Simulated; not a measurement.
The system is Li2ZrN2.

```
Zr N Li
1.0
     3.27831    0.00000    0.00000
    -1.63915    2.83910    0.00000
     0.00000    0.00000    5.43381
Zr N Li
1 2 2
Direct
  0.00000 0.00000 0.00000
  0.33333 0.66667 0.22310
  0.66667 0.33333 0.77690
  0.33333 0.66667 0.61643
  0.66667 0.33333 0.38357
```

The cell comes from a database or a generator and needn't be the stable form of this composition.

| Item | Value |
| --- | --- |
| Program | unnamed code |
| Task | single point |
| Functional | PBE |
| Potentials or basis | built-in PAW |
| Cutoff | 420 eV (not typed: the program's choice for these potentials) |
| k mesh | 9 × 9 × 5 |
| Occupations | fermi-dirac, width 0.05 eV |
| Spin | no spin polarisation |

On this cell: pressure 1.6 GPa; largest force 0.062 eV/Å; band gap on the k mesh 1.78 eV, indirect (least direct gap 2.48 eV).

The same run follows on a disturbed copy (atoms moved at random, drawn with an rms of 0.05 Å):

```
Zr N Li
1.0
     3.27831    0.00000    0.00000
    -1.63915    2.83910    0.00000
     0.00000    0.00000    5.43381
Zr N Li
1 2 2
Direct
  0.98770 0.00561 0.99233
  0.32660 0.67256 0.21613
  0.66376 0.34260 0.77011
  0.33797 0.67368 0.61251
  0.65482 0.32537 0.39160
```

Task: What changes?

Result: The energy moves by +6.7 meV/atom; pressure 1.5 GPa; largest force 0.603 eV/Å; band gap on the k mesh 1.77 eV, indirect (least direct gap 2.47 eV).

Forces on the atoms (eV/Å):
```
Zr   0.115 -0.001  0.578
N    0.027 -0.048  0.126
N    0.011 -0.084 -0.095
Li  -0.167 -0.051 -0.034
Li   0.014  0.183 -0.575
```

Stress tensor (GPa, compression positive):
```
 1.63 -0.10  0.30
-0.10  1.86  0.25
 0.30  0.25  0.92
```

Caveats: odd divisions of the mesh miss points on the zone boundary, where band edges often lie, so the gap on the mesh can be too wide.

A k mesh can miss the band edges.

Cost: of two timed runs behind this (PBE single point; inputs of 5 atoms), the shorter took 2.2 s of wall time and the longer 15 s, on 2 threads of Intel Xeon at 2.7 GHz. Launch command: `dft run input.yaml --threads 2 --pin off --max-ram 5120MiB --backend cpu --events-out ev --progress --plain --runs-dir out`. The hosts were shared, and the program was a development build.
